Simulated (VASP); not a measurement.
# HBr (Fmm2) in VASP: a series of runs

Runs on HBr. Level: PBE. Tasks: single point.

All numbers are computed with VASP 6.6.1; they aren't measurements. Logs are shortened: lines on timing, memory, paths and dates and some standing lists are left out, and cuts for length are marked.

**1. The crystal as given**

It takes space group Fmm2 (No. 42, orthorhombic). Conventional cell: a = 5.555 Å, b = 5.640 Å, c = 6.063 Å, α = 90.00°, β = 90.00°, γ = 90.00°. Around Br (site symmetry mm2) lie 6 H at 2.78 to 3.04 Å. Around H (site symmetry mm2) lie 6 Br at 2.78 to 3.04 Å.

**2. Single point, PBE**

INCAR

```
SYSTEM = HBr
  ALGO = Normal
  EDIFF = 1E-6
  ENCUT = 520
  GGA = PE
  ISIF = 2
  ISMEAR = -1
  LASPH = .True.
  LCHARG = .True.
  LELF = .True.
  LREAL = .False.
  LVHAR = .True.
  LWAVE = .False.
  NBANDS = 11
  NELM = 100
  PREC = Accurate
  SIGMA = 0.02
```

KPOINTS

```
k-points
0
Gamma
  10 10 10
  0 0 0
```

POSCAR

```
HBr
1.0
    0.0000000000      2.8200000000      3.0315000000
    2.7775000000      0.0000000000      3.0315000000
    2.7775000000      2.8200000000      0.0000000000
Br H
1 1
Direct
    0.5000000000      0.5000000000      0.5000000000
   -0.0016493485     -0.0016493485      0.0016493485
```

Potentials or basis: VASP PAW PBE potentials, release 64 (Br, H).

Run with:

```bash
> cat potpaw_PBE.64/Br/POTCAR potpaw_PBE.64/H/POTCAR > POTCAR
> mpirun -np 1 vasp_std > vasp.out
```

OUTCAR:

```text
SYSTEM = HBr
   EDIFF = 1E-6
   ENCUT = 520
   GGA = PE
   ISIF = 2
   ISMEAR = -1
   LASPH = .True.
   LREAL = .False.
   NELM = 100
   PREC = Accurate

 ion  position               nearest neighbor table
   1  0.500  0.500  0.500-
   2  0.998  0.998  0.002-

  LATTYP: Found a face centered orthorhombic cell.
 ALAT       =     5.5550000000
 B/A-ratio  =     1.0153015302
 C/A-ratio  =     1.0914491449

  Lattice vectors:

 A1 = (   0.0000000000,   2.8200000000,   3.0315000000)
 A2 = (   2.7775000000,   0.0000000000,   3.0315000000)
 A3 = (   2.7775000000,   2.8200000000,   0.0000000000)

Analysis of symmetry for initial positions (statically):
=====================================================================
 Subroutine PRICEL returns:
 Original cell was already a primitive cell.

 Routine SETGRP: Setting up the symmetry group for a
 face centered orthorhombic supercell.

 Subroutine GETGRP returns: Found  4 space group operations
 (whereof  4 operations were pure point group operations)
 out of a pool of  8 trial point group operations.

The static configuration has the point symmetry C_2v.

Analysis of symmetry for dynamics (positions and initial velocities):
=====================================================================
 Subroutine PRICEL returns:
 Original cell was already a primitive cell.

 Routine SETGRP: Setting up the symmetry group for a
 face centered orthorhombic supercell.

 Subroutine GETGRP returns: Found  4 space group operations
 (whereof  4 operations were pure point group operations)
 out of a pool of  8 trial point group operations.

The dynamic configuration has the point symmetry C_2v.

 Subroutine INISYM returns: Found  4 space group operations
 (whereof  4 operations are pure point group operations),
 and found     1 'primitive' translations

----------------------------------------------------------------------------------------

                                     Primitive cell

  volume of cell :      47.4888

  direct lattice vectors                    reciprocal lattice vectors
     0.000000000  2.820000000  3.031500000    -0.180018002  0.177304965  0.164934851
     2.777500000  0.000000000  3.031500000     0.180018002 -0.177304965  0.164934851
     2.777500000  2.820000000  0.000000000     0.180018002  0.177304965 -0.164934851

  length of vectors
     4.140337215  4.111508057  3.958144294     0.301740015  0.301740015  0.301740015

  position of ions in fractional coordinates (direct lattice)
     0.500000000  0.500000000  0.500000000
     0.998350651  0.998350651  0.001649349

  ion indices of the primitive-cell ions
   primitive index   ion index
                 1           1
                 2           2

----------------------------------------------------------------------------------------

 KPOINTS: k-points

Automatic generation of k-mesh.
 Grid dimensions read from file:
 generate k-points for:   10   10   10

 Generating k-lattice:

  Cartesian coordinates                     Fractional coordinates (reciprocal lattice)
    -0.018001800  0.017730496  0.016493485     0.100000000  0.000000000  0.000000000
     0.018001800 -0.017730496  0.016493485     0.000000000  0.100000000 -0.000000000
     0.018001800  0.017730496 -0.016493485     0.000000000 -0.000000000  0.100000000

  Length of vectors
     0.030174001  0.030174001  0.030174001

  Shift w.r.t. Gamma in fractional coordinates (k-lattice)
     0.000000000  0.000000000  0.000000000

 Subroutine IBZKPT returns following result:
 ===========================================

 Found    171 irreducible k-points:

 Following reciprocal coordinates:
            Coordinates               Weight
  0.000000  0.000000  0.000000      1.000000
  0.100000 -0.000000 -0.000000      8.000000
  0.200000 -0.000000 -0.000000      8.000000
  0.300000 -0.000000  0.000000      8.000000
  0.400000 -0.000000  0.000000      8.000000
  0.500000 -0.000000  0.000000      4.000000
[... 16 lines left out ...]
  0.300000  0.300000  0.000000      2.000000
  0.400000  0.300000  0.000000      8.000000
 [... further k-points ...]
   k-points           NKPTS =    171   k-points in BZ     NKDIM =    171   number of bands    NBANDS=     11
   number of dos      NEDOS =    301   number of ions     NIONS =      2
   total plane-waves  NPLWV =  30720
   dimension x,y,z NGX =    32 NGY =   32 NGZ =   30
   dimension x,y,z NGXF=    64 NGYF=   64 NGZF=   60
   ions per type =               1   1
   NGX,Y,Z   is equivalent  to a cutoff of  12.85, 12.94, 12.60 a.u.
   NGXF,Y,Z  is equivalent  to a cutoff of  25.70, 25.88, 25.20 a.u.
 SYSTEM =  HBr
   PREC   = accura    normal or accurate (medium, high low for compatibility)
   ISTART =      0    job   : 0-new  1-cont  2-samecut
   ICHARG =      2    charge: 1-file 2-atom 10-const
   ISPIN  =      1    spin polarized calculation?
   LNONCOLLINEAR =      F non collinear calculations
   LSORBIT =      F    spin-orbit coupling
   LASPH  =      T    aspherical Exc in radial PAW
   ENCUT  =  520.0 eV  38.22 Ry    6.18 a.u.   7.70  7.64  7.36*2*pi/ulx,y,z
   NELM   =    100;   NELMIN=  2; NELMDL= -5     # of ELM steps
   EDIFF  = 0.1E-05   stopping-criterion for ELM
   LREAL  =      F    real-space projection
   EDIFFG = 0.1E-04   stopping-criterion for IOM
   NSW    =      0    number of steps for IOM
   IBRION =     -1    ionic relax: 0-MD 1-quasi-New 2-CG
   NFREE  =      0    steps in history (QN), initial steepest desc. (CG)
   ISIF   =      2    stress and relaxation
   ISYM   =      2    0-nonsym 1-usesym 2-fastsym
   POTIM  = 0.5000    time-step for ionic-motion
   TEBEG  =    0.0;   TEEND  =   0.0 temperature during run
   PSTRESS=    0.0 pullay stress
   NELECT =       8.0000    total number of electrons
   NUPDOWN=      -1.0000    fix difference up-down
   EMIN   =  10.00;   EMAX   =-10.00  energy-range for DOS
   EFERMI =   0.00;   METHOD = LEGACY
   ISMEAR =    -1;   SIGMA  =   0.02  broadening in eV -4-tet -1-fermi 0-gaus
   EFERMI_NEDOS =   21; number of points for ismear=-14 and -15
   IALGO  =     38    algorithm
   IMIX   =      4    mixing-type and parameters
     AMIX     =   0.40;   BMIX     =  1.00
     AMIX_MAG =   1.60;   BMIX_MAG =  1.00
  volume/ion in A,a.u.               =      23.74       160.23
  Fermi-wavevector in a.u.,A,eV,Ry     =   0.904152  1.708599 11.122628  0.817490
  Thomas-Fermi vector in A             =   2.027564
   LORBIT       =      0    0 simple, 1 ext, 2 COOP (PROOUT), +10 PAW based schemes
   GGA     = PE    functional components
   LHFCALC =     F    Hartree Fock is set to
   AEXX    =    0.0000 exact exchange contribution
   IVDW    =     0    specifies the selected vdW correction
   LEPSILON=     F    determine dielectric tensor
   LRPA    =     F    only Hartree local field effects (RPA)
 non-spin polarized calculation
  energy-cutoff  :      520.00
  volume of cell :       47.49
 maximum number of plane-waves:      1299
   NGX = 15   NGY = 15   NGZ = 15

 number of electron       8.0000000 magnetization

 Free energy of the ion-electron system (eV)
  ---------------------------------------------------
  ext. energy  EPLUGINS =         0.00000000
  ---------------------------------------------------
  free energy    TOTEN  =        -2.65337882 eV

  energy without entropy =       -2.65150146  energy(sigma->0) =       -2.65244014

 E-fermi :  -1.9902     XC(G=0):  -7.5751

 val. band max:       -1.9921639710   @ k =   0.0000   0.1000   0.1000
 cond. band min:      -1.9875126083   @ k =   0.5000   0.0000   0.4000
 fundamental gap:      0.0046513627
 Fermi energy:        -1.9901807017

 k-point     1 :       0.0000    0.0000    0.0000
  band No.  band energies     occupation
      1     -15.3031      2.00000
      2      -2.4986      2.00000
      3      -2.0327      1.78654
      4      -1.9953      1.12642
      5      -1.9231      0.06739
      6       7.9128      0.00000
      7       9.0520      0.00000
      8       9.5822      0.00000
      9       9.6856      0.00000
     10      11.5535      0.00000
     11      12.0297      0.00000

 k-point     2 :       0.1000   -0.0000   -0.0000
  band No.  band energies     occupation
      1     -15.2732      2.00000
      2      -3.1106      2.00000
      3      -2.0240      1.68908
      4      -1.9746      0.62832
      5      -1.4441      0.00000
      6       7.6861      0.00000
      7       8.9868      0.00000
      8       9.3840      0.00000
      9       9.7461      0.00000
     10      10.8783      0.00000
     11      11.4701      0.00000

 k-point     3 :       0.2000   -0.0000   -0.0000
  band No.  band energies     occupation
      1     -15.1930      2.00000
      2      -3.8852      2.00000
      3      -2.0597      1.93997
      4      -2.0480      1.89499
      5      -0.8309      0.00000
      6       6.8657      0.00000
      7       8.9241      0.00000
      8       9.2537      0.00000
      9       9.6495      0.00000
     10      10.8663      0.00000
     11      11.0323      0.00000

 k-point     4 :       0.3000   -0.0000    0.0000
  band No.  band energies     occupation
      1     -15.0899      2.00000
      2      -4.5438      2.00000
      3      -2.1594      1.99958
      4      -2.0788      1.97642
      5      -0.3710      0.00000
      6       5.9686      0.00000
      7       8.3879      0.00000
      8       9.0452      0.00000
      9       9.8882      0.00000
     10      11.7437      0.00000
     11      11.8278      0.00000
[... 239 lines left out ...]
 k-point    22 :      -0.2000    0.2000    0.0000
  band No.  band energies     occupation
      1     -15.0462      2.00000
      2      -4.6514      2.00000
      3      -2.5004      2.00000
      4      -2.0412      1.85517
      5      -0.2083      0.00000
      6       6.5404      0.00000
      7       7.5849      0.00000
      8       9.0232      0.00000
      9      10.4622      0.00000
     10      10.9729      0.00000
     11      13.6228      0.00000

 k-point    23 :       0.3000    0.3000    0.0000
  band No.  band energies     occupation
      1     -15.0712      2.00000
      2      -3.8372      2.00000
      3      -2.4240      2.00000
      4      -2.3641      2.00000
      5      -1.6273      0.00000
      6       7.1943      0.00000
      7       7.7184      0.00000
      8      10.9970      0.00000
      9      11.0674      0.00000
     10      11.1125      0.00000
     11      13.3565      0.00000

 k-point    24 :       0.4000    0.3000    0.0000
  band No.  band energies     occupation
      1     -15.0104      2.00000
      2      -3.9912      2.00000
      3      -2.7269      2.00000
      4      -2.4413      2.00000
      5      -1.5464      0.00000
      6       7.0728      0.00000
      7       8.0405      0.00000
      8      10.6146      0.00000
      9      10.9995      0.00000
     10      12.2595      0.00000
     11      13.9056      0.00000

 [... further k-points ...]

------------------------ aborting loop because EDIFF is reached ----------------------------------------

  FORCE on cell =-STRESS in cart. coord.  units (eV):
  Direction    XX          YY          ZZ          XY          YZ          ZX
  --------------------------------------------------------------------------------------
  -------------------------------------------------------------------------------------
  Total       -2.7750162     -2.3938026     -1.1545001      0.0000000      0.0000000      0.0000000
  in kB      -93.6236047    -80.7622074    -38.9505689      0.0000000      0.0000000      0.0000000
  external PRESSURE =     -71.1121270 kB  Pullay stress =       0.0000000 kB

 VOLUME and BASIS-vectors are now :
 -----------------------------------------------------------------------------
  energy-cutoff  :      520.00
  volume of cell :       47.49
      direct lattice vectors                 reciprocal lattice vectors
     0.000000000  2.820000000  3.031500000    -0.180018002  0.177304965  0.164934851
     2.777500000  0.000000000  3.031500000     0.180018002 -0.177304965  0.164934851
     2.777500000  2.820000000  0.000000000     0.180018002  0.177304965 -0.164934851

 POSITION                                       TOTAL-FORCE (eV/Angst)
 -----------------------------------------------------------------------------------
      2.77750      2.82000      3.03150         0.000000      0.000000      0.016425
      2.77750      2.82000      6.05300         0.000000      0.000000     -0.016425
 -----------------------------------------------------------------------------------
    total drift:                               -0.000000     -0.000000     -0.000005

  FREE ENERGIE OF THE ION-ELECTRON SYSTEM (eV)
  ---------------------------------------------------
  free  energy   TOTEN  =        -2.6533788229 eV

  energy  without entropy=       -2.6515014620  energy(sigma->0) =       -2.65244014
```

It took 41 s on 1 thread of Intel Xeon Platinum 8488C (Sapphire Rapids), shared host; peak memory 0.24 GiB.

What came out:

```yaml
Free_energy: -2.6534 eV
Pressure: -7.1 GPa
Largest_force: 0.016 eV/Å
Band_gap_on_the_k_mesh: none (metal or under the smearing width)
```

Forces in eV/Å, atoms in the order of the input:
```
Br   0.000  0.000  0.016
H    0.000  0.000 -0.016
```

**3. Single point, PBE**

INCAR

```
  PREC = Accurate
  ENCUT = 520
  EDIFF = 1E-6
  ISMEAR = -1
  SIGMA = 0.02
  LREAL = False
  LASPH = True
  NELM = 100
  ALGO = Fast
  ISIF = 2
  LWAVE = False
  LCHARG = False
  GGA = PE
  NBANDS = 11
```

KPOINTS

```
Automatic mesh
0
Gamma
  10 10 10
```

Edit POSCAR of step 2 so:

```diff
@@ -9,2 +9,2 @@
     0.5000000000      0.5000000000      0.5000000000
-   -0.0016493485     -0.0016493485      0.0016493485
+    0.0000000000      0.0000000000      0.0000000000
```

Potentials or basis: VASP PAW PBE potentials, release 64 (Br, H).

Run with:

```bash
> cat potpaw_PBE.64/Br/POTCAR potpaw_PBE.64/H/POTCAR > POTCAR
> mpirun -np 1 vasp_std > vasp.out
```

Run time: 45 s. Hardware: 1 thread of Intel Xeon Platinum 8488C (Sapphire Rapids), shared host; peak memory 0.23 GiB.

Results (log left out):

- Free energy: -2.6533 eV
- Pressure: -7.1 GPa
- Band gap on the k mesh: none (metal or under the smearing width)

Stress tensor (GPa, compression positive):
```
-9.34  0.00  0.00
 0.00 -8.06  0.00
 0.00  0.00 -3.87
```

Levels at points of the mesh, in eV from the Fermi level:
| k point | band 1 | band 2 | band 3 | band 4 | band 5 | band 6 | band 7 | band 8 | band 9 |
| --- | --- | --- | --- | --- | --- | --- | --- | --- | --- |
| (0.00, 0.00, 0.00) | -13.31 | -0.51 | -0.04 | -0.01 | 0.07 | 9.90 | 11.04 | 11.57 | 11.68 |
| (0.50, 0.00, 0.00) | -12.98 | -3.15 | -0.28 | -0.12 | 2.00 | 7.12 | 9.82 | 10.41 | 13.44 |
| (0.50, 0.50, 0.00) | -12.95 | -1.85 | -0.62 | -0.55 | -0.52 | 8.62 | 11.40 | 13.58 | 14.26 |
| (0.50, 0.00, 0.50) | -12.86 | -1.89 | -0.94 | -0.59 | -0.55 | 8.40 | 12.13 | 13.26 | 13.30 |
| (0.00, 0.50, 0.50) | -12.85 | -1.89 | -0.94 | -0.61 | -0.60 | 8.33 | 12.30 | 13.32 | 13.33 |
